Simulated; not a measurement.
# Zr2S4N: reference runs

Aim: a first look at Zr2S4N with PBE, on the cell as given.

All numbers are computed with an electronic-structure code; they aren't measurements. Logs are shortened: lines on timing, memory, paths and dates and some standing lists are left out, and cuts for length are marked.

## 1. The cell of the first run

The cell holds a slab with vacuum, 14 atoms: a = 7.260 Å, b = 7.260 Å, c = 20.916 Å, α = 90.00°, β = 90.00°, γ = 120.00°.

## 2. Single point, PBE

Contents of input.yaml:

```yaml
crystal:
  lattice:
    - [7.2599980811, 0.0, 0.0]
    - [-3.6299990407, 6.2873427697, 0.0]
    - [0.0, 0.0, 20.91564]
  atoms:
    - { symbol: S, position: [0.3333333333, 0.1666666667, 0.3824888935] }
    - { symbol: S, position: [0.3333333333, 0.6666666667, 0.3824888935] }
    - { symbol: S, position: [0.8333333334, 0.1666666667, 0.3824888935] }
    - { symbol: S, position: [0.8333333333, 0.6666666667, 0.3824888935] }
    - { symbol: Zr, position: [0.0, 0.0, 0.4521888883] }
    - { symbol: Zr, position: [0.0, 0.5, 0.4521888883] }
    - { symbol: Zr, position: [0.5, 0.0, 0.4521888883] }
    - { symbol: Zr, position: [0.5, 0.5, 0.4521888883] }
    - { symbol: S, position: [0.1666666666, 0.3333333333, 0.5218888832] }
    - { symbol: S, position: [0.1666666666, 0.8333333333, 0.5218888832] }
    - { symbol: S, position: [0.6666666667, 0.3333333333, 0.5218888832] }
    - { symbol: S, position: [0.6666666666, 0.8333333333, 0.5218888832] }
    - { symbol: "N", position: [0.6666666666, 0.8333333333, 0.6232484399] }
    - { symbol: "N", position: [0.5956098306, 0.6593524788, 0.6232484399] }
hamiltonian:
  xc: pbe
  pseudopotentials: { kind: paw }
kpoints:
  mp_grid: { grid: [4, 4, 1] }
scf:
  occupations: { method: fermi_dirac, width: 0.05 }
output:
  forces: true
  eigenvalues: true
efield:
  axis: 3
  dipole_correction: true
  ramp_width: 0.04
```

Potentials or basis: built-in PAW.

Launch:

```bash
$ dft run input.yaml --threads 4 --pin off --max-ram 11264MiB --backend cpu --events-out ev --progress --plain --runs-dir out
```

Output:

```text
Warning: RAYON_NUM_THREADS=4 ignored (pool sized by the plan → 4); use --threads N
Engine: dft, aarch64-unknown-linux-gnu
Pseudopotentials: kind: paw
Pseudopotential: S, paw, valence charge 6, recommended cutoff 420 eV (normal), S.paw
Pseudopotential: Zr, paw, valence charge 12, recommended cutoff 420 eV (normal), Zr.paw
Pseudopotential: N, paw, valence charge 5, recommended cutoff 420 eV (normal), N.paw
Functional definition: PBE
  parameter kappa = 0.804
  parameter beta = 0.06672455060314922
  exchange = pbe_x(kappa = kappa, mu = beta*pi^2/3)
  correlation = pbe_c(beta = beta)
Crystal: 14 atoms, lattice volume = 954.717 Å³
Basis set: ecut = 420 eV, 18597 PW (Γ), exchange–correlation on 100×100×288 points (8 copies of the dense FFT grid, shifted against one another)
Bands: 67, of which v1, the nominal top of the filled ones, is band 53 counted from 1 (52 counted from 0)
Symmetry: 1 space group operations
Space group: P1 (ITA 1), of the structure as read, at distance tolerance 9.8e-5 Å
k-points: 10 of 16 (time reversal used)
Non-local potential: S, projectors of the file, l = 0: 2, l = 1: 2, l = 2: 2
Non-local potential: Zr, projectors of the file, l = 0: 3, l = 1: 2, l = 2: 2, l = 3: 2
Non-local potential: N, projectors of the file, l = 0: 2, l = 1: 2, l = 2: 1
PAW form: soft (Blöchl's): semilocal exchange-correlation on the pseudo side does not see the compensation charge
PAW one-centre angular grid: S, 110 points (default); XC on 64 Gauss nodes
PAW one-centre angular grid: Zr, 590 points (default); XC on 64 Gauss nodes
PAW one-centre angular grid: N, 110 points (default); XC on 64 Gauss nodes
Initial density: superposition of atomic densities (neutral atoms: chi_scale 0, normalization atom), corrected by the library's trained network
Initial wavefunctions: pseudopotential atomic-orbital guess
Functional: x = pbe(κ = 0.804, μ = 0.2195149727645171), c = pbe(β = 0.06672455060314922)
SCF iter   1: F=—  HF=-24736.654274 eV  |F-HF|=—  |Δ(HF+E_count)|=         —  Δρ=2.73e-3  dr2=9.53e-2  ethr=1.77e-3  p=0.010 e·Å  D=1.92e-3 V/Å  ΔV_dip=-0.04 eV  dr2_dipole=9.71e-3  V_vac-E_F(+/−)=5.67/5.71 eV  ⟨swp⟩=8.9  Hψ=3087  notcnv=0  defer=10
efield: sawtooth ramp at fractional position 0.9829 (placed from the atoms, in the widest stretch of the axis that holds none; the zero of the levels goes with the place), width 0.0400; the density the first Hamiltonian is built on has a dipole p = 0.010 e·Å; the dipole correction subtracts the counter field D = 1.92e-3 V/Å, which shifts the + side's vacuum level by -0.04 eV against the − side's; the planar-averaged density in the ramp window peaks in size at 2.2e-5 e/Å³
preconditioner: auto → Resta (q_TF=auto, 1.891 Å⁻¹)  ε∞=2.8  [insulator: Δε(μ)=1.072 eV  Ē_g=7.623 eV  σ=0.050 eV  W_gap=1.00  n_scr=108 (ndim 8)  ℏωp=10.2 eV  f_vac=0.664  D(μ)=0.00/eV (n_scr^D=0)  ε∞_Penn≈2.8  vacuum switching on, ρ_ref=4.2e-3 e/Å³]
SCF iter   2: F=—  HF=-24736.649690 eV  |F-HF|=—  |Δ(HF+E_count)|=   4.58e-3  Δρ=1.76e-3  dr2=4.00e-2  ethr=8.99e-5  p=0.087 e·Å  D=1.64e-2 V/Å  ΔV_dip=-0.34 eV  dr2_dipole=3.32e-3  V_vac-E_F(+/−)=5.51/5.85 eV  ⟨swp⟩=2.2  Hψ=1243  notcnv=0  defer=37
SCF iter   3: F=—  HF=-24736.649736 eV  |F-HF|=—  |Δ(HF+E_count)|=   4.58e-5  Δρ=7.99e-4  dr2=9.23e-3  ethr=3.77e-5  p=0.065 e·Å  D=1.23e-2 V/Å  ΔV_dip=-0.26 eV  dr2_dipole=1.62e-3  V_vac-E_F(+/−)=5.55/5.81 eV  ⟨swp⟩=2.0  Hψ=1052  notcnv=0  defer=37
SCF iter   4: F=—  HF=-24736.652387 eV  |F-HF|=—  |Δ(HF+E_count)|=   2.65e-3  Δρ=4.32e-4  dr2=2.24e-3  ethr=8.70e-6  p=0.083 e·Å  D=1.58e-2 V/Å  ΔV_dip=-0.33 eV  dr2_dipole=1.01e-6  V_vac-E_F(+/−)=5.53/5.86 eV  ⟨swp⟩=2.0  Hψ=895  notcnv=0  defer=37
SCF iter   5: F=—  HF=-24736.653487 eV  |F-HF|=—  |Δ(HF+E_count)|=   1.10e-3  Δρ=1.69e-4  dr2=4.13e-4  ethr=2.12e-6  p=0.085 e·Å  D=1.61e-2 V/Å  ΔV_dip=-0.34 eV  dr2_dipole=4.41e-5  V_vac-E_F(+/−)=5.53/5.87 eV  ⟨swp⟩=2.0  Hψ=995  notcnv=0  defer=37
SCF iter   6: F=—  HF=-24736.653630 eV  |F-HF|=—  |Δ(HF+E_count)|=   1.43e-4  Δρ=4.78e-5  dr2=3.42e-5  ethr=3.90e-7  p=0.088 e·Å  D=1.68e-2 V/Å  ΔV_dip=-0.35 eV  dr2_dipole=2.53e-8  V_vac-E_F(+/−)=5.53/5.88 eV  ⟨swp⟩=2.0  Hψ=995  notcnv=0  defer=37
SCF iter   7: F=—  HF=-24736.653950 eV  |F-HF|=—  |Δ(HF+E_count)|=   3.20e-4  Δρ=2.26e-5  dr2=8.74e-6  ethr=3.23e-8  p=0.088 e·Å  D=1.67e-2 V/Å  ΔV_dip=-0.35 eV  dr2_dipole=4.80e-9  V_vac-E_F(+/−)=5.54/5.89 eV  ⟨swp⟩=2.0  Hψ=950  notcnv=0  defer=38
SCF iter   8: F=—  HF=-24736.653949 eV  |F-HF|=—  |Δ(HF+E_count)|=   4.32e-7  Δρ=6.48e-6  dr2=7.49e-7  ethr=8.25e-9  p=0.088 e·Å  D=1.66e-2 V/Å  ΔV_dip=-0.35 eV  dr2_dipole=8.04e-10  V_vac-E_F(+/−)=5.54/5.89 eV  ⟨swp⟩=2.0  Hψ=905  notcnv=0  defer=38
SCF iter   9: F=-24736.653950 eV  HF=-24736.653950 eV  |F-HF|=1.88e-8  |Δ(HF+E_count)|=   2.32e-7  Δρ=2.94e-6  dr2=7.38e-8  ethr=9.43e-11  p=0.088 e·Å  D=1.66e-2 V/Å  ΔV_dip=-0.35 eV  dr2_dipole=1.87e-10  V_vac-E_F(+/−)=5.54/5.89 eV  ⟨swp⟩=11.6  Hψ=3233  notcnv=0
SCF 1 converged in 9 iterations: F = -24736.653950 eV  dr2 = 7.38e-8
SCF converged after 9 iterations
Free energy (F): -24736.653950 eV
Harris-Foulkes:  -24736.653950 eV  (|F-HF|=1.88e-8)
Internal energy: -24736.653939 eV  (E = F + TS)
E sigma→0 (E₀):  -24736.653945 eV
Entropy (-TS):   -0.000010 eV (-0.001 meV/atom)
Fermi energy:    -1.724261 eV
Dipole field:    D = 0.016607 V/Å  (p = 0.087619 e·Å, saw-weighted, corrected)
Work function:   Φ+ = 5.5440 eV   Φ− = 5.8913 eV
Levels:          The Fermi level and band energies are counted from a zero that moves with the ramp; work functions are not
--- Per-component energies (eV) ---
  E_band       = -1659.202301
  E_kinetic    = 2447.370115
  E_local      = -49233.794849  (includes V_loc(G=0)·N_el)
  E_nonlocal   = 635.708885
  E_hartree    = 23251.760607
  E_xc         = -1545.529122
  E_vxc        = -1617.350217  (∫ρ·V_xc dr)
  E_paw        = -16870.563330  (= ΣΔE_a)
  E_vpaw       = -395.957642  (= ΣTr[D̂ρ^β])
  E_aug_tail   = 0.000282  (compensation charges beyond the density's cutoff)
  E_efield     = 0.000728  (sawtooth field / dipole correction)
  E_vefield    = 1.273231  (∫n·V_field dr)
  E_ewald      = 16578.392746
  E_smearing   = -0.000010  (= −TS)
  E_closure    = -0.000000  (closes the sum)
  Σ components = -24736.653950   (vs F -24736.653950, Δ=0.00e0)
--- Forces (eV/Å), atoms counted from 1 ---
  atom   1  S     -0.00454449     0.03588282    -0.27422722
  atom   2  S     -0.04317234    -0.02503542    -0.13542822
  atom   3  S      0.00255533     0.14339132    -0.20722537
  atom   4  S      0.03774617    -0.01999516    -0.12754769
  atom   5  Zr    -0.17103758    -0.06039585    -0.00839267
  atom   6  Zr    -0.00500478    -0.04597207    -0.18920599
  atom   7  Zr     0.16045348    -0.05200626    -0.00606061
  atom   8  Zr     0.00350745     0.11647140    -0.16054412
  atom   9  S      0.00883454    -0.01489252     0.25236448
  atom  10  S     -0.00054335     0.00739124     0.24875347
  atom  11  S      0.00133471    -0.02966015     0.22581834
  atom  12  S     -0.10712682     1.04910145    -4.56721973
  atom  13  N     -0.10069603     1.06254231     2.51999560
  atom  14  N      0.21770135    -2.16689568     2.42895396
  max |Σ_I F_I| component: 7.26e-5 eV/Å
--- Band table (eV; the first three rows and the last of 10) ---
  k-point 0: bands = ["-51.0510", "-51.0272", "-51.0056", "-50.9974", "-29.2596", "-29.2509", "-29.2243", "-29.1228", "-29.0651", "-29.0522", "-29.0423", "-29.0207", "-29.0165", "-29.0148", "-28.9511", "-28.9375", "-24.8601", "-14.8798", "-14.2524", "-13.9005", "-13.8861", "-13.6425", "-13.4323", "-13.3321", "-13.3144", "-10.1801", "-8.8902", "-8.2621", "-6.8311", "-6.5906", "-6.5712", "-6.5492", "-5.8669", "-5.0802", "-5.0731", "-4.9825", "-4.9017", "-4.8989", "-4.7157", "-4.7132", "-4.6955", "-4.5995", "-4.5825", "-4.2641", "-3.4737", "-3.4668", "-3.3098", "-3.2151", "-3.2127", "-3.1812", "-2.5653", "-2.2775", "-2.2757", "-1.2138", "-1.1764", "-1.0613", "-0.5576", "-0.5553", "0.3054", "1.2516", "1.2584", "1.2642", "1.4873", "1.5702", "1.5947", "1.6054", "1.6961"]
  k-point 1: bands = ["-51.0500", "-51.0266", "-51.0073", "-50.9974", "-29.2380", "-29.2134", "-29.1945", "-29.1141", "-29.0662", "-29.0623", "-29.0439", "-29.0424", "-29.0360", "-29.0140", "-28.9939", "-28.9444", "-24.8601", "-14.7445", "-14.2227", "-13.8709", "-13.8241", "-13.6539", "-13.5384", "-13.4342", "-13.4188", "-10.1815", "-8.8861", "-8.2561", "-6.8220", "-6.3032", "-6.2968", "-6.1645", "-5.7145", "-5.3323", "-5.3091", "-5.2850", "-5.1487", "-4.8079", "-4.6599", "-4.6265", "-4.6075", "-4.4937", "-4.4213", "-4.0847", "-3.8207", "-3.8116", "-3.4523", "-3.3777", "-3.2285", "-3.2203", "-3.1050", "-2.6671", "-2.4441", "-0.9982", "-0.6823", "-0.6532", "-0.4799", "-0.0679", "0.5113", "0.9899", "1.0047", "1.0868", "1.2895", "1.4318", "1.4629", "1.5646", "1.8844"]
  k-point 2: bands = ["-51.0489", "-51.0258", "-51.0091", "-50.9975", "-29.2098", "-29.1607", "-29.1188", "-29.1007", "-29.0943", "-29.0880", "-29.0716", "-29.0671", "-29.0575", "-29.0411", "-29.0059", "-28.9528", "-24.8601", "-14.5474", "-14.1912", "-13.9429", "-13.6695", "-13.6444", "-13.6319", "-13.5838", "-13.5610", "-10.1826", "-8.8828", "-8.2510", "-6.8149", "-5.8718", "-5.8473", "-5.6617", "-5.5913", "-5.5096", "-5.4551", "-5.2817", "-5.1122", "-4.7676", "-4.7213", "-4.6647", "-4.6427", "-4.5939", "-4.5603", "-4.3716", "-4.2989", "-4.2965", "-3.8306", "-3.4296", "-3.2892", "-3.1460", "-3.1069", "-2.7882", "-2.3886", "-0.7820", "-0.6936", "-0.0084", "0.0286", "0.4187", "0.5013", "0.6071", "0.6667", "0.8645", "1.0110", "1.3733", "1.4098", "1.5812", "1.9539"]
  k-point 9: bands = ["-51.0481", "-51.0285", "-51.0039", "-51.0007", "-29.1981", "-29.1830", "-29.1171", "-29.1103", "-29.0963", "-29.0826", "-29.0663", "-29.0608", "-29.0498", "-29.0391", "-28.9914", "-28.9735", "-24.8601", "-14.5487", "-14.1863", "-13.9491", "-13.6625", "-13.6447", "-13.6331", "-13.5840", "-13.5636", "-10.1817", "-8.8902", "-8.2471", "-6.8127", "-5.8831", "-5.8465", "-5.6484", "-5.5975", "-5.5196", "-5.4694", "-5.2987", "-5.0508", "-4.7368", "-4.7056", "-4.6840", "-4.6320", "-4.5924", "-4.5611", "-4.3618", "-4.3207", "-4.2863", "-3.9355", "-3.4217", "-3.2381", "-3.1639", "-3.0982", "-2.7880", "-2.3700", "-0.8325", "-0.7609", "-0.0025", "0.0592", "0.4704", "0.5504", "0.6099", "0.6608", "0.9917", "1.0144", "1.3855", "1.3949", "1.5387", "1.8286"]
```

Wall time 17 s (4 threads of Arm Neoverse V1, shared host); peak memory 1.8 GiB.

What came out:

| Item | Value |
| --- | --- |
| Free energy | -24736.6539 eV |
| Largest force | 4.687 eV/Å |
| Band gap on the k mesh | 1.06 eV, direct |
| Work function of the upper face | 5.54 eV |
| Work function of the lower face | 5.89 eV |
| Dipole across the slab | 0.088 e·Å |

Forces in eV/Å, atoms in the order of the input:
```
S   -0.005  0.036 -0.274
S   -0.043 -0.025 -0.135
S    0.003  0.143 -0.207
S    0.038 -0.020 -0.128
Zr  -0.171 -0.060 -0.008
Zr  -0.005 -0.046 -0.189
Zr   0.160 -0.052 -0.006
Zr   0.004  0.116 -0.161
S    0.009 -0.015  0.252
S   -0.001  0.007  0.249
S    0.001 -0.030  0.226
S   -0.107  1.049 -4.567
N   -0.101  1.063  2.520
N    0.218 -2.167  2.429
```

Levels at points of the mesh, in eV from the valence-band top:
| k point | band 50 | band 51 | band 52 | band 53 | band 54 | band 55 | band 56 | band 57 |
| --- | --- | --- | --- | --- | --- | --- | --- | --- |
| (0.00, 0.00, 0.00) | -0.91 | -0.29 | 0.00 | 0.00 | 1.06 | 1.10 | 1.21 | 1.72 |
| (0.00, -0.50, 0.00) | -0.87 | -0.83 | -0.51 | -0.11 | 1.49 | 1.58 | 2.27 | 2.30 |
| (-0.50, 0.00, 0.00) | -0.89 | -0.82 | -0.51 | -0.07 | 1.45 | 1.51 | 2.27 | 2.34 |
| (-0.50, -0.50, 0.00) | -0.89 | -0.82 | -0.51 | -0.09 | 1.44 | 1.51 | 2.27 | 2.33 |
